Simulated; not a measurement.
Single points with r2SCAN, PAW, spin-restricted, at the geometries given.

Problem. Rank them by band gap on the k mesh, smallest first (a metal counts as zero).
A.
BaTiO3 (500 eV, 4×7×7 mesh on the cell that ran, as a rule the primitive one, fermi-dirac 0.1 eV)
Space group Amm2 (No. 38). a = 3.960 Å, b = 5.642 Å, c = 5.662 Å, α = 90.00°, β = 90.00°, γ = 90.00°
| atom | site | symmetry | x | y | z |
| --- | --- | --- | --- | --- | --- |
| Ba | 2a | mm2 | 0.0000 | 0.0000 | 0.0000 |
| Ti | 2b | mm2 | 0.5000 | 0.5000 | 0.0170 |
| O | 2a | mm2 | 0.0000 | 0.5000 | 0.9890 |
| O | 4e | m.. | 0.5000 | 0.2561 | 0.2484 |
B.
Cs2LiYCl6 (500 eV, 4×4×4 mesh on the cell that ran, as a rule the primitive one, fermi-dirac 0.1 eV)
```cif
data_structure
_symmetry_space_group_name_H-M 'Fm-3m'
_symmetry_Int_Tables_number 225
_cell_length_a 10.4658
_cell_length_b 10.4658
_cell_length_c 10.4658
_cell_angle_alpha 90.000
_cell_angle_beta 90.000
_cell_angle_gamma 90.000
_cell_volume 1146.34
loop_
_atom_site_label
_atom_site_type_symbol
_atom_site_symmetry_multiplicity
_atom_site_Wyckoff_symbol
_atom_site_fract_x
_atom_site_fract_y
_atom_site_fract_z
_atom_site_occupancy
Y1 Y 4 a 0.00000 0.00000 0.00000 1
Cl1 Cl 24 e 0.25046 0.00000 0.00000 1
Li1 Li 4 b 0.50000 0.00000 0.00000 1
Cs1 Cs 8 c 0.25000 0.75000 0.75000 1
```
C.
SrPd2 (500 eV, 8×8×8 mesh on the cell that ran, as a rule the primitive one, fermi-dirac 0.1 eV)
```
Pd Sr
1.0
     0.00000    3.88088    3.88088
     3.88088    0.00000    3.88088
     3.88088    3.88088    0.00000
Pd Sr
4 2
Direct
  0.62500 0.62500 0.62500
  0.12500 0.62500 0.62500
  0.62500 0.62500 0.12500
  0.62500 0.12500 0.62500
  0.00000 0.00000 0.00000
  0.25000 0.25000 0.25000
```

Solution. C (metal), A (2.40 eV), B (5.50 eV).

Origins: BaTiO3, a database entry at a rescaled volume; Cs2LiYCl6, a database entry at a rescaled volume; SrPd2, a database entry at a rescaled volume.

Run times: 3 timed runs behind this (inputs of 6 to 10 atoms) took 63 s to 5.2 min of wall time each, on one thread (processor not recorded). The program was a development build.
